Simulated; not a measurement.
# PbSe with Sr replacing Pb: Gradients around a point defect

Defect: Sr replacing Pb, neutral cell, 54 atoms; a supercell of PbSe (rock salt type, Fm-3m) built from a COD entry, with the ions relaxed around the defect (PBE).

Space group Fm-3m (No. 225); a = 18.3639 Å.

```
site  Wyckoff  site symmetry       x       y       z
  Sr       4a           m-3m  0.0000  0.0000  0.0000
 Pb2      48h           m.m2  0.1667  0.1667  0.0000
 Pb5      32f            .3m  0.3334  0.1666  0.1666
Pb15      24e           4m.m  0.5000  0.5000  0.3337
Se28      32f            .3m  0.1667  0.1667  0.1667
Se30      24e           4m.m  0.5000  0.5000  0.1671
Se32      48i           m.m2  0.5000  0.3332  0.3332
Se41       4b           m-3m  0.5000  0.5000  0.5000
```

One atom of each set is listed; the run and its k-mesh use a cell of 54 atoms with edges of 12.99, 12.99, 12.99 Å.

Method: Kohn–Sham DFT, PBE, plane waves and PAW, scalar-relativistic, 420 eV cutoff, Γ-centred 2×2×2 k-points, Fermi–Dirac smearing 0.01 eV.

Conventions: |V_zz| ≥ |V_yy| ≥ |V_xx|, η = (V_xx − V_yy)/V_zz, C_Q = eQV_zz/h.

Moments used: Q(87Sr) = 305.0 mb. A dash for C_Q marks nuclei without such a moment.

Question: What gradients do the nuclei at and around the defect feel?

Answer: The run is not spin-polarised.

```
site  atoms alike  distance (Å)  to the next image (Å)  V_zz (10²¹ V/m²)     η  C_Q (MHz)
  Sr            1          0.00                  12.99              0.00     –          0
Se30            6          3.07                  11.03             -8.30  0.00          –
 Pb2           12          4.33                   8.66              0.37  0.25          –
Se28            8          5.30                   9.18             0.036  0.00          –
Pb15            6          6.13                   9.68              2.14  0.00          –
Se32           12          6.84                   6.84              0.16  0.78          –
 Pb5            8          7.50                   7.50            -0.013  0.00          –
Se41            1          9.18                   9.18              0.00     –          –
```

In the pure host every site is cubic and has no gradient, so all of these come from the defect and its images; values under about 0.05 can also be noise of the relaxation.

The impurity has 6 Se at 3.07 Å.

The defect repeats with the cell of 54 atoms, so it feels its images. Se32, Pb5 and Se41 lie about as near to a second image as to the first, so V_zz and η there (zeros too) aren't those beside a lone defect. The relaxation keeps the site symmetry m-3m of the start, so the impurity can't leave its site; a start off the site could end lower. Spin–orbit coupling is left out, which by the program's warning shifts gradients at and beside heavy atoms such as Pb by some per cent, and by up to a factor of two. With a gap of 0.4 eV on this mesh, small gradients can still move by 0.1 × 10²¹ V/m² or more as the k-mesh gets denser.

The run behind this (54 atoms in its input) took 3.6 min (wall time) on 4 threads of Arm Neoverse V1, with a peak memory of 7.6 GiB. Launch command: `dft run input.yaml --threads 4 --pin off --max-ram 10240MiB --backend cpu --events-out ev --progress --plain --runs-dir out`. The machine was shared, and the program was a development build.
